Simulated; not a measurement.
## Yb5Sb3: no result

The cell (16 atoms) is Yb5Sb3 as a measured crystal structure (space group P6_3/mcm). Source: COD entry 4002408, which need not be the ambient phase.

These are results of DFT, PBE+U, PAW, plane waves, scalar-relativistic, not measurements.

```yaml
crystal:
  lattice:
    - [9.03660209, 0.0, 0.0]
    - [-4.51830105, 7.82592698, 0.0]
    - [0.0, 0.0, 6.9044]
  atoms:
    - { symbol: Yb, position: [0.2521, 0.0, 0.25], spin: 1.0 }
    - { symbol: Yb, position: [0.2521, 0.2521, 0.75], spin: 1.0 }
    - { symbol: Yb, position: [0.0, 0.2521, 0.25], spin: 1.0 }
    - { symbol: Yb, position: [0.7479, 0.0, 0.75], spin: -1.0 }
    - { symbol: Yb, position: [0.7479, 0.7479, 0.25], spin: -1.0 }
    - { symbol: Yb, position: [0.0, 0.7479, 0.75], spin: 1.0 }
    - { symbol: Sb, position: [0.6106, 0.0, 0.25] }
    - { symbol: Sb, position: [0.6106, 0.6106, 0.75] }
    - { symbol: Sb, position: [0.0, 0.6106, 0.25] }
    - { symbol: Sb, position: [0.3894, 0.0, 0.75] }
    - { symbol: Sb, position: [0.3894, 0.3894, 0.25] }
    - { symbol: Sb, position: [0.0, 0.3894, 0.75] }
    - { symbol: Yb, position: [0.33333333, 0.66666667, 0.0], spin: 1.0 }
    - { symbol: Yb, position: [0.66666667, 0.33333333, 0.5], spin: 1.0 }
    - { symbol: Yb, position: [0.66666667, 0.33333333, 0.0], spin: -1.0 }
    - { symbol: Yb, position: [0.33333333, 0.66666667, 0.5], spin: -1.0 }
magnetization:
  spin_polarized: true
hamiltonian:
  xc: pbe
  pseudopotentials: { kind: paw }
  hubbard: { sites: [{ species: Yb, l: f, u_eff: 6.7 }] }
basis:
  ecutwfc: 420
kpoints:
  mp_grid: { grid: [3, 3, 3] }
scf:
  occupations: { method: gaussian, width: 0.1 }
  lower_state_search: "off"
  algorithm: density_mixing
  max_iter: 60
  mixing: { algorithm: anderson, ndim: 1, beta: 0.2, preconditioner: kerker }
output:
  forces: true
  stress: true
```

The starting density is a sum of atomic densities.

Spin–orbit coupling is left out, so orbital moments of the f shell are missing. The cell's symmetry can hold the f shell in a filling that isn't the lowest. A static U favours moments and orbital order; the result depends on U and need not be the measured state. Only one magnetic start was run, with no search, so the state need not be the lowest.

Wall time and machine: 4.8 min on 2 threads of Intel(R) Xeon(R) Platinum 8488C, on a shared host, peak memory 2.6 GiB.

```json
{"iteration": "1", "Harris–Foulkes energy + 176868 (eV)": "0.3007", "largest residual (eV)": "1.05e+01", "M (μB)": "0.21", "absolute moment (μB)": "0.53"}
{"iteration": "2", "Harris–Foulkes energy + 176868 (eV)": "0.5838", "largest residual (eV)": "6.66e+00", "M (μB)": "0.23", "absolute moment (μB)": "0.52"}
{"iteration": "3", "Harris–Foulkes energy + 176868 (eV)": "-0.0248", "largest residual (eV)": "4.31e+00", "M (μB)": "0.26", "absolute moment (μB)": "0.49"}
{"iteration": "4", "Harris–Foulkes energy + 176868 (eV)": "-0.4333", "largest residual (eV)": "2.81e+00", "M (μB)": "0.29", "absolute moment (μB)": "0.48"}
{"iteration": "5", "Harris–Foulkes energy + 176868 (eV)": "-0.6695", "largest residual (eV)": "1.99e+00", "M (μB)": "0.33", "absolute moment (μB)": "0.47"}
{"iteration": "6", "Harris–Foulkes energy + 176868 (eV)": "-0.8013", "largest residual (eV)": "1.53e+00", "M (μB)": "0.38", "absolute moment (μB)": "0.48"}
{"iteration": "12", "Harris–Foulkes energy + 176868 (eV)": "-0.9349", "largest residual (eV)": "3.64e-01", "M (μB)": "0.77", "absolute moment (μB)": "0.78"}
{"iteration": "17", "Harris–Foulkes energy + 176868 (eV)": "-0.9612", "largest residual (eV)": "1.49e-01", "M (μB)": "1.18", "absolute moment (μB)": "1.19"}
{"iteration": "22", "Harris–Foulkes energy + 176868 (eV)": "-0.9573", "largest residual (eV)": "5.79e-02", "M (μB)": "1.25", "absolute moment (μB)": "1.25"}
{"iteration": "28", "Harris–Foulkes energy + 176868 (eV)": "-0.9537", "largest residual (eV)": "1.93e-02", "M (μB)": "1.27", "absolute moment (μB)": "1.28"}
{"iteration": "33", "Harris–Foulkes energy + 176868 (eV)": "-0.9524", "largest residual (eV)": "8.08e-03", "M (μB)": "1.28", "absolute moment (μB)": "1.29"}
{"iteration": "39", "Harris–Foulkes energy + 176868 (eV)": "-0.9517", "largest residual (eV)": "2.96e-03", "M (μB)": "1.29", "absolute moment (μB)": "1.30"}
{"iteration": "44", "Harris–Foulkes energy + 176868 (eV)": "-0.9515", "largest residual (eV)": "1.32e-03", "M (μB)": "1.29", "absolute moment (μB)": "1.30"}
{"iteration": "49", "Harris–Foulkes energy + 176868 (eV)": "-0.9514", "largest residual (eV)": "6.00e-04", "M (μB)": "1.29", "absolute moment (μB)": "1.31"}
{"iteration": "55", "Harris–Foulkes energy + 176868 (eV)": "-0.9514", "largest residual (eV)": "2.38e-04", "M (μB)": "1.30", "absolute moment (μB)": "1.31"}
{"iteration": "56", "Harris–Foulkes energy + 176868 (eV)": "-0.9514", "largest residual (eV)": "2.04e-04", "M (μB)": "1.30", "absolute moment (μB)": "1.31"}
{"iteration": "57", "Harris–Foulkes energy + 176868 (eV)": "-0.9514", "largest residual (eV)": "1.75e-04", "M (μB)": "1.30", "absolute moment (μB)": "1.31"}
{"iteration": "58", "Harris–Foulkes energy + 176868 (eV)": "-0.9518", "largest residual (eV)": "1.49e-04", "M (μB)": "1.30", "absolute moment (μB)": "1.31"}
{"iteration": "59", "Harris–Foulkes energy + 176868 (eV)": "-0.9518", "largest residual (eV)": "1.28e-04", "M (μB)": "1.30", "absolute moment (μB)": "1.31"}
{"iteration": "60", "Harris–Foulkes energy + 176868 (eV)": "-0.9518", "largest residual (eV)": "1.10e-04", "M (μB)": "1.30", "absolute moment (μB)": "1.31"}
```

The run ends with: did not converge after 60 iterations: dr2 = 1.10e-4 (threshold 1.00e-7), under the density mixer `anderson` [...]

Task: What is going wrong, and which changes make it converge?

Result: The residual is still falling at the end, but too slowly: by 5.0 decades in 60 iterations (from 1.0e+01 to 1.1e-04 eV); the run has run out of iterations. The setting at fault is “linear mixing, β 0.2, Kerker”: with the default settings (MSR1 mixing, preconditioner Kerker) the same cell converges in 21 iterations, weakly magnetic, site moments Yb1 0.04, Yb2 0.04, Yb3 0.04, Yb4 0.04, Yb5 0.04, Yb6 0.04, Yb13 0.01, Yb14 0.01, Yb15 0.01, Yb16 0.01 μB, total 1.30 μB per cell, no gap on the k-mesh. With simple mixing and a small β each step removes only a small part of the error. Changes that cure it: preconditioner removed (47 iterations). No help: β raised to 0.5 (diverges, last residual 2e+04 eV); β lowered to 0.05 (still too slow, last residual 2e-01 eV).
